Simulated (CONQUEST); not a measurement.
TiSe2:

```
Se Ti
1.0
     3.53600    0.00000    0.00000
     0.00000    6.00400    0.00000
     0.00000    0.00000    6.12453
Se Ti
4 2
Direct
  0.00000 0.74480 0.33333
  0.50000 0.74480 0.83333
  0.00000 0.25520 0.66667
  0.50000 0.25520 0.16667
  0.00000 0.00000 0.00000
  0.50000 0.00000 0.50000
```

Base run:

- Program: CONQUEST 1.3
- Functional: PBE
- Potentials or basis: PseudoDojo NC PBE, SZP, grid cutoff 150 Ha
- k mesh: 6 × 4 × 4
- Occupations: fermi-dirac, width 0.05 eV
- Spin: no spin polarisation

Its results: band gap on the k mesh none (metal or under the smearing width); pressure 2.8 GPa; largest force 0.374 eV/Å.

Q: The run is repeated on the same cell with these changes: potentials or basis from PseudoDojo NC PBE, SZP, grid cutoff 150 Ha to PseudoDojo NC PBE, SZ, grid cutoff 150 Ha. What comes out?

A: Band gap on the k mesh none (metal or under the smearing width); pressure 5.5 GPa; largest force 0.553 eV/Å.

Caveats: the atomic basis is small; this functional lacks dispersion, which binds the layers, so the pressure and a relaxed spacing across them are unreliable; the basis of atomic orbitals isn't converged, which shifts pressures, moduli and gaps.

Run times: of two timed runs behind this (PBE single point), the shorter needed 27 s of wall time and the longer 47 s, on one thread of Intel Xeon 6975P-C (Granite Rapids). Launch command: `Conquest`. The hosts were shared with other jobs.
